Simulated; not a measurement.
# Cu2O: the cost of one run

Program: an electronic-structure code. Level of theory: DFT PBE+U, scalar-relativistic, plane waves, PAW. These are calculated values, not measurements.

The COD entry's cell or inner coordinates are ideal or old and differ from later refinements, so a difference from it is no clean test against experiment.

19 further runs of the same task are left out: 19 set aside as unsound or not needed. Runs told in other sessions of the task aren't counted.

### 1 Starting point

The structure is cubic, space group Pn-3m (No. 224). Conventional cell: a = 4.332 Å, b = 4.332 Å, c = 4.332 Å, α = 90.00°, β = 90.00°, γ = 90.00°. Around Cu (site symmetry -3m) lie 2 O at 1.88 Å. O (site symmetry -43m) has 4 Cu at 1.88 Å in its first shell of neighbours.

Structure file:

```cif
data_structure
_symmetry_space_group_name_H-M 'P 1'
_symmetry_Int_Tables_number 1
_cell_length_a 4.3321
_cell_length_b 4.3321
_cell_length_c 4.3321
_cell_angle_alpha 90.000
_cell_angle_beta 90.000
_cell_angle_gamma 90.000
_cell_volume 81.30
loop_
_atom_site_label
_atom_site_type_symbol
_atom_site_fract_x
_atom_site_fract_y
_atom_site_fract_z
_atom_site_occupancy
Cu1 Cu 0.25000 0.25000 0.25000 1
Cu2 Cu 0.25000 0.75000 0.75000 1
Cu3 Cu 0.75000 0.75000 0.25000 1
Cu4 Cu 0.75000 0.25000 0.75000 1
O1 O 0.00000 0.00000 0.00000 1
O2 O 0.50000 0.50000 0.50000 1
```

This cell was relaxed beforehand with the same method: volume 13.55 Å³/atom, gap on the mesh 0.68 eV.

### 2 Plan of the line

The energy is mapped over two homogeneous strains (x along [1 0 0], y along [0 1 0], z along [0 0 1] of the conventional cell).

- equal engineering shear yz, xz and xy: 7 values from −4.00 to 4.00 %
- equal normal strain along x, y and z: 7 values from −3 to 3 %

Nothing else is relaxed (fractional coordinates fixed). Energies count from the relaxed crystal. Points are written as (first, second).

### 3 The run at (2.67 %, −3 %)

The input, input.yaml:

```yaml
crystal:
  lattice:
    - [4.2021485766, 0.0578336943, 0.0578336943]
    - [0.0578336943, 4.2021485766, 0.0578336943]
    - [0.0578336943, 0.0578336943, 4.2021485766]
  atoms:
    - { symbol: Cu, position: [0.25, 0.25, 0.25] }
    - { symbol: Cu, position: [0.25, 0.75, 0.75] }
    - { symbol: Cu, position: [0.75, 0.75, 0.25] }
    - { symbol: Cu, position: [0.75, 0.25, 0.75] }
    - { symbol: O, position: [0.0, 0.0, 0.0] }
    - { symbol: O, position: [0.5, 0.5, 0.5] }
basis:
  ecutwfc: 520.0
kpoints:
  mp_grid: { grid: [6, 6, 6] }
hamiltonian:
  xc: pbe
  pseudopotentials: { kind: paw, paw: { folder: soft_1 } }
  hubbard: { sites: [{ species: Cu, l: d, u_eff: 4.0 }] }
scf:
  occupations: { method: gaussian, width: 0.05 }
output:
  forces: true
  stress: true
  eigenvalues: true
```

The run is started by

```bash
$ dft run input.yaml --threads 2 --pin off --max-ram 4096MiB --backend cpu --events-out ev --progress --plain --runs-dir out
```

**Question.** How long does this run take on 2 threads of Arm Neoverse N1, shared host, and how much memory does it need?

About 14 s, with a peak of 0.49 GiB.
